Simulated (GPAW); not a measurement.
The system is In.

```
In
1.0
    -1.62547    1.62547    2.47370
     1.62547   -1.62547    2.47370
     1.62547    1.62547   -2.47370
In
1
Direct
  0.00000 0.00000 0.00000
```

```yaml
Program: GPAW 26.7.0
Task: relaxation of cell and atoms
Functional: PBEsol
Potentials_or_basis: PAW data sets generated in the run's folder for this functional
Cutoff: 600 eV
Basis: pw
k_mesh: 10 × 10 × 10
Occupations: fermi-dirac, width 0.05 eV
Spin: no spin polarisation
```

At the start: pressure -1.3 GPa; volume 26.14 Å³/atom.

**Question.** How do energy, volume and symmetry change on relaxing?

**Answer.** Over 5 steps the energy falls by 15.0 meV/atom and the volume is 25.36 Å³/atom (-3.0 %); space group Fm-3m (No. 225, to 0.05 Å).

The path:
| step | energy change (eV) | largest force (eV/Å) | pressure (GPa) | volume (Å³) |
| --- | --- | --- | --- | --- |
| 1 | 0.0000 | 0.0000 | -1.31 | 26.14 |
| 2 | -0.0036 | 0.0000 | -0.95 | 25.90 |
| 3 | -0.0112 | 0.0000 | 0.91 | 24.89 |
| 4 | -0.0125 | 0.0000 | 0.79 | 24.95 |
| 5 | -0.0150 | 0.0000 | -0.01 | 25.36 |

Final structure:
```
In
1.0
    -1.64745    1.64745    2.33551
     1.64745   -1.64745    2.33551
     1.64745    1.64745   -2.33551
In
1
Direct
  0.00000 0.00000 0.00000
```

Caveat: the real-space grid changes only in steps as the cell moves.

Time and hardware: the PBEsol cell relaxation behind this took 68 s (wall time) on one thread of Arm Neoverse V2. The host was shared with other jobs, which can slow a run.
